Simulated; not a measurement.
## Magnetic orders of FeNiGe

Level of theory: DFT r2SCAN, scalar-relativistic, plane waves, PAW.

```yaml
crystal:
  lattice:
    - [4.06887, 0.00000, 0.00000]
    - [-2.03443, 3.52374, 0.00000]
    - [0.00000, 0.00000, 5.08328]
  atoms:
    - { symbol: Fe, position: [0.00000, 0.00000, 0.50000] }
    - { symbol: Fe, position: [0.00000, 0.00000, 0.00000] }
    - { symbol: Ni, position: [0.66667, 0.33333, 0.25000] }
    - { symbol: Ni, position: [0.33333, 0.66667, 0.75000] }
    - { symbol: Ge, position: [0.66667, 0.33333, 0.75000] }
    - { symbol: Ge, position: [0.33333, 0.66667, 0.25000] }
```

* plane-wave cutoff: 500 eV
* Γ-centred k-mesh: 12×12×8
* occupation rule: Gaussian smearing, 0.1 eV
* list of starting moments (μB, in atom order): 4 4 0 0 0 0
* check for lower electronic states after the SCF: off

All runs keep this geometry, which isn't relaxed for the lowest state (largest force there 0.000 eV/Å, pressure -0.3 GPa) and needn't be a stable compound; relaxing each order would shift the differences by some 40 meV/atom, going by the pressures and a bulk modulus of about 150 GPa. r2SCAN tends to overstate moments in metals, so a weak moment here may be absent in the real material. Site moments are spin moments in atom-centred spheres that scale with the neighbour distance. The states are those that the runs reached from these starts; a lower one can exist. No antiferromagnetic start is among these.

**Question.** Starts tried: no spin; ferromagnetic. Which state comes out lowest, and what are the moments?

**Answer.** The lowest state is ferromagnetic, reached from the start “ferromagnetic”, with site moments (μB) Fe +2.83 (×2), Ni +0.16 (×2).

```csv
start,ends,energy above lowest (meV/atom),site moments (μB),gap on mesh (eV),P (GPa)
no spin,non-magnetic,295,none over 0.05,metal,-13.2
ferromagnetic,ferromagnetic,0.00,"Fe +2.83 (×2), Ni +0.16 (×2)",metal,-0.3
```

Cost: of two timed runs behind this (r2SCAN single point; inputs of 6 atoms), the shorter took 72 s of wall time and the longer 4 min, on 2 threads (processor not recorded). Launch command: `dft run input.yaml --threads 2 --pin off --max-ram 4096MiB --backend cpu --events-out ev --progress --plain --runs-dir out`. The program was a development build.
